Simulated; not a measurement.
Input for the program (plane-wave DFT, PAW):

```yaml
crystal:
  lattice:
    - [-1.8546426815, 1.8546426815, 4.3103212896]
    - [1.8546426815, -1.8546426815, 4.3103212896]
    - [1.8546426815, 1.8546426815, -4.3103212896]
  atoms:
    - { symbol: Zr, position: [0.0, 0.0, 0.0] }
    - { symbol: Ga, position: [0.5, 0.5, 0.0] }
    - { symbol: Ga, position: [0.75, 0.25, 0.5] }
    - { symbol: Ga, position: [0.25, 0.75, 0.5] }
basis:
  ecutwfc: 420
kpoints:
  mp_grid: { grid: [14, 14, 14] }
hamiltonian:
  xc: pbesol
scf:
  occupations: { method: gaussian, width: 0.1 }
output:
  forces: true
  stress: true
  eigenvalues: true
relax:
  adjacent_minimum: "off"
  f_tol: 0.01
  max_steps: 30
  cell: { stress_tol: 0.1, fix: [volume] }
```

Command:
```bash
dft run input.yaml --threads 1 --pin off --max-ram 2560MiB --backend cpu --events-out ev --progress --plain --runs-dir out
```

Method: DFT PBEsol, scalar-relativistic, plane waves, PAW.

Abridged output (iterations and final results):

```
SCF iter   1: F=—  HF=-15359.984579 eV  |F-HF|=—  |Δ(HF+E_count)|=         —  Δρ=4.37e-3  dr2=8.42e-3  ethr=1.77e-3  ⟨swp⟩=5.3  Hψ=32218  notcnv=0
SCF iter   2: F=—  HF=-15359.981998 eV  |F-HF|=—  |Δ(HF+E_count)|=   2.58e-3  Δρ=2.02e-3  dr2=2.13e-3  ethr=1.65e-5  ⟨swp⟩=2.0  Hψ=13520  notcnv=0
SCF iter   3: F=—  HF=-15359.981472 eV  |F-HF|=—  |Δ(HF+E_count)|=   5.26e-4  Δρ=1.01e-3  dr2=4.77e-4  ethr=4.18e-6  ⟨swp⟩=2.1  Hψ=13197  notcnv=0
SCF iter   4: F=—  HF=-15359.981337 eV  |F-HF|=—  |Δ(HF+E_count)|=   1.35e-4  Δρ=3.16e-4  dr2=7.97e-5  ethr=9.35e-7  ⟨swp⟩=2.0  Hψ=13066  notcnv=0
SCF iter   5: F=—  HF=-15359.981320 eV  |F-HF|=—  |Δ(HF+E_count)|=   1.74e-5  Δρ=4.03e-5  dr2=1.27e-6  ethr=1.56e-7  ⟨swp⟩=2.0  Hψ=8862  notcnv=0
SCF iter   6: F=-15359.981319 eV  HF=-15359.981319 eV  |F-HF|=1.23e-7  |Δ(HF+E_count)|=   1.74e-7  Δρ=1.05e-5  dr2=6.68e-8  ethr=1.96e-10  ⟨swp⟩=6.1  Hψ=36183  notcnv=0
SCF 1 converged in 6 iterations: F = -15359.981319 eV  dr2 = 6.68e-8
relax step   1: F+E_penalty+E_count = -15359.98131926 eV  Δ(F+E_penalty+E_count) = +0.000e0 eV  max|allowed force component| = 6.939e-18 eV/Å  Δτ_max = 0.0000 Å  P = +18.833 GPa  Ω = 59.305 Å³  fix = [volume]  reactions: volume +18.833 GPa (6 SCF iters, dr2 threshold 1.00e-7 eV, accepted)
Basis set: ecut = 420 eV, 1147 PW (Γ), exchange–correlation on 72×72×72 points (8 copies of the dense FFT grid, shifted against one another)
Initial density: handed on by an earlier stage of this run
Initial wavefunctions: those handed on with the density
SCF iter   1: F=—  HF=-15359.981478 eV  |F-HF|=—  |Δ(HF+E_count)|=         —  Δρ=2.69e-4  dr2=7.28e-5  ethr=1.24e-7  ⟨swp⟩=2.0  Hψ=34340  notcnv=0
SCF iter   2: F=—  HF=-15359.981464 eV  |F-HF|=—  |Δ(HF+E_count)|=   1.33e-5  Δρ=1.67e-4  dr2=3.11e-5  ethr=1.24e-7  ⟨swp⟩=1.0  Hψ=7577  notcnv=0
SCF iter   3: F=—  HF=-15359.981455 eV  |F-HF|=—  |Δ(HF+E_count)|=   9.56e-6  Δρ=3.37e-5  dr2=7.39e-7  ethr=6.09e-8  ⟨swp⟩=2.0  Hψ=8922  notcnv=0
SCF iter   4: F=-15359.981454 eV  HF=-15359.981455 eV  |F-HF|=3.28e-7  |Δ(HF+E_count)|=   1.89e-7  Δρ=1.55e-5  dr2=1.06e-7  ethr=7.06e-10  ⟨swp⟩=5.1  Hψ=31993  notcnv=0
SCF 2 converged in 4 iterations: F = -15359.981454 eV  dr2 = 1.06e-7
relax step   2: F+E_penalty+E_count = -15359.98145430 eV  Δ(F+E_penalty+E_count) = -1.350e-4 eV  max|allowed force component| = 2.082e-17 eV/Å  Δτ_max = 0.0000 Å  P = +18.795 GPa  Ω = 59.305 Å³  energy of the carried Pulay correction = +4.869e-6 eV  fix = [volume]  reactions: volume +18.795 GPa (4 SCF iters, dr2 threshold 3.60e-7 eV, accepted)
SCF iter   1: F=—  HF=-15359.981491 eV  |F-HF|=—  |Δ(HF+E_count)|=         —  Δρ=8.63e-5  dr2=6.99e-6  ethr=1.17e-8  ⟨swp⟩=2.0  Hψ=34173  notcnv=0
SCF iter   2: F=—  HF=-15359.981489 eV  |F-HF|=—  |Δ(HF+E_count)|=   2.01e-6  Δρ=5.43e-5  dr2=2.74e-6  ethr=1.17e-8  ⟨swp⟩=2.1  Hψ=12811  notcnv=0
SCF iter   3: F=—  HF=-15359.981489 eV  |F-HF|=—  |Δ(HF+E_count)|=   5.87e-7  Δρ=2.49e-5  dr2=4.72e-7  ethr=5.38e-9  ⟨swp⟩=2.0  Hψ=12648  notcnv=0
SCF iter   4: F=-15359.981488 eV  HF=-15359.981488 eV  |F-HF|=1.63e-8  |Δ(HF+E_count)|=   2.69e-7  Δρ=6.76e-6  dr2=2.39e-8  ethr=1.50e-10  ⟨swp⟩=3.0  Hψ=32108  notcnv=0
SCF 3 converged in 4 iterations: F = -15359.981488 eV  dr2 = 2.39e-8
relax step   3: F+E_penalty+E_count = -15359.98148848 eV  Δ(F+E_penalty+E_count) = -3.418e-5 eV  max|allowed force component| = 5.204e-18 eV/Å  Δτ_max = 0.0000 Å  P = +18.807 GPa  Ω = 59.305 Å³  energy of the carried Pulay correction = +3.334e-6 eV  fix = [volume]  reactions: volume +18.807 GPa (4 SCF iters, dr2 threshold 7.63e-8 eV, accepted)
Initial wavefunctions: pseudopotential atomic-orbital guess (no wavefunctions were taken with the density)
SCF iter   1: F=—  HF=-15359.981487 eV  |F-HF|=—  |Δ(HF+E_count)|=         —  Δρ=6.82e-6  dr2=2.38e-8  ethr=1.02e-9  ⟨swp⟩=3.6  Hψ=53853  notcnv=0
SCF iter   2: F=—  HF=-15359.981486 eV  |F-HF|=—  |Δ(HF+E_count)|=   6.33e-7  Δρ=4.04e-6  dr2=1.09e-8  ethr=4.66e-11  ⟨swp⟩=1.0  Hψ=7570  notcnv=0
SCF iter   3: F=—  HF=-15359.981486 eV  |F-HF|=—  |Δ(HF+E_count)|=   3.20e-9  Δρ=8.25e-7  dr2=5.62e-10  ethr=2.14e-11  ⟨swp⟩=2.7  Hψ=12823  notcnv=0
SCF iter   4: F=—  HF=-15359.981486 eV  |F-HF|=—  |Δ(HF+E_count)|=  3.27e-11  Δρ=4.67e-7  dr2=9.44e-11  ethr=1.00e-12  ⟨swp⟩=4.5  Hψ=27986  notcnv=0
SCF iter   5: F=-15359.981486 eV  HF=-15359.981486 eV  |F-HF|=1.82e-12  |Δ(HF+E_count)|=  1.22e-10  Δρ=9.50e-8  dr2=4.40e-12  ethr=1.00e-12  ⟨swp⟩=4.0  Hψ=25897  notcnv=0
SCF 4 converged in 5 iterations: F = -15359.981486 eV  dr2 = 4.40e-12
SCF converged after 5 iterations
Free energy (F): -15359.981486 eV
Harris-Foulkes:  -15359.981486 eV  (|F-HF|=1.82e-12)
Internal energy: -15359.977398 eV  (E = F + TS)
E sigma→0 (E₀):  -15359.979442 eV
Entropy (-TS):   -0.004089 eV (-1.022 meV/atom)
Fermi energy:    15.134760 eV
--- Per-component energies (eV) ---
  E_band       = 29.522421
  E_kinetic    = 696.218616
  E_local      = -5243.055310  (includes V_loc(G=0)·N_el)
  E_nonlocal   = 1353.374944
  E_hartree    = 2450.623765
  E_xc         = -375.927775
  E_vxc        = -377.444925  (∫ρ·V_xc dr)
  E_paw        = -8740.430881  (= ΣΔE_a)
  E_vpaw       = -1300.818116  (= ΣTr[D̂ρ^β])
  E_aug_tail   = -0.000366  (compensation charges beyond the density's cutoff)
  E_ewald      = -5503.535044
  E_core_change = 2.754654  (= ΣΔE_core)
  E_smearing   = -0.004089  (= −TS)
--- Forces (eV/Å), atoms counted from 1 ---
  atom   1  Zr     0.00000000     0.00000000     0.00000000
  atom   2  Ga     0.00000000     0.00000000     0.00000000
  atom   3  Ga     0.00000000     0.00000000     0.00000000
  atom   4  Ga     0.00000000     0.00000000     0.00000000
--- Stress (GPa, compression-positive) ---
       18.806153       0.000000       0.000000
        0.000000      18.806153       0.000000
        0.000000       0.000000      18.807003
  P = ⅓ Tr σ = 18.8064 GPa (188.064 kbar)
--- Band table (eV; the first three rows and the last of 244) ---
  k-point 0: bands = ["-32.7706", "-10.9807", "-10.9807", "-10.9681", "0.1534", "0.3094", "0.3193", "0.5041", "0.5093", "0.5093", "0.5113", "0.5113", "0.5155", "0.5986", "0.7696", "0.7872", "0.7872", "0.8312", "1.0122", "3.5241", "10.6751", "12.1463", "13.3316", "13.5038", "13.5038", "15.7155", "17.3562", "17.8198", "17.8198", "19.6828", "20.9579"]
  k-point 1: bands = ["-32.7696", "-10.9934", "-10.9885", "-10.9667", "0.1706", "0.3233", "0.3334", "0.4983", "0.5018", "0.5084", "0.5116", "0.5153", "0.5429", "0.6069", "0.7585", "0.7759", "0.7917", "0.8218", "0.9893", "3.6538", "10.7793", "11.9282", "12.8582", "13.2552", "13.7418", "16.0581", "16.5480", "18.0275", "18.6696", "19.1949", "20.8919"]
  k-point 2: bands = ["-32.7668", "-11.0263", "-11.0103", "-10.9630", "0.2106", "0.3620", "0.3748", "0.4804", "0.4995", "0.5096", "0.5120", "0.5373", "0.5896", "0.6236", "0.7365", "0.7449", "0.7838", "0.7959", "0.9372", "4.0373", "11.0570", "11.5542", "11.8605", "13.0890", "14.1097", "14.5381", "18.0315", "18.5244", "18.6766", "19.2494", "20.4429"]
  k-point 243: bands = ["-32.7700", "-10.9990", "-10.9804", "-10.9804", "0.1774", "0.2161", "0.2893", "0.2893", "0.4017", "0.4159", "0.4810", "0.5937", "0.7347", "0.7347", "0.7760", "0.7760", "0.8292", "0.8624", "1.0121", "5.3563", "6.3335", "12.5304", "14.2147", "14.2147", "15.0527", "16.7334", "16.7334", "17.4027", "19.8309", "20.3732", "20.7672"]
--- Relaxed structure (3 steps of the walk, 3 accepted, 1 SCFs on fresh bases) ---
  F+E_penalty+E_count = -15359.98148621 eV   max|allowed force component| = 8.674e-18 eV/Å   (the final SCF, on the basis selected at the relaxed cell)
  cell:  # Å, volume = 59.3048 Å³
    - [-1.85610542, 1.85610542, 4.30353029]
    - [1.85610542, -1.85610542, 4.30353029]
    - [1.85610542, 1.85610542, -4.30353029]
  atoms:
    - { symbol: Zr, position: [0.0, 0.0, 0.0] }
    - { symbol: Ga, position: [0.5, 0.5, 0.0] }
    - { symbol: Ga, position: [0.75000000, 0.24999999, 0.50000000] }
    - { symbol: Ga, position: [0.24999999, 0.75000000, 0.50000000] }
```

The relaxation met its thresholds.

Time: 100 s on 1 thread of Arm Neoverse V1 (shared host), peak memory 0.63 GiB.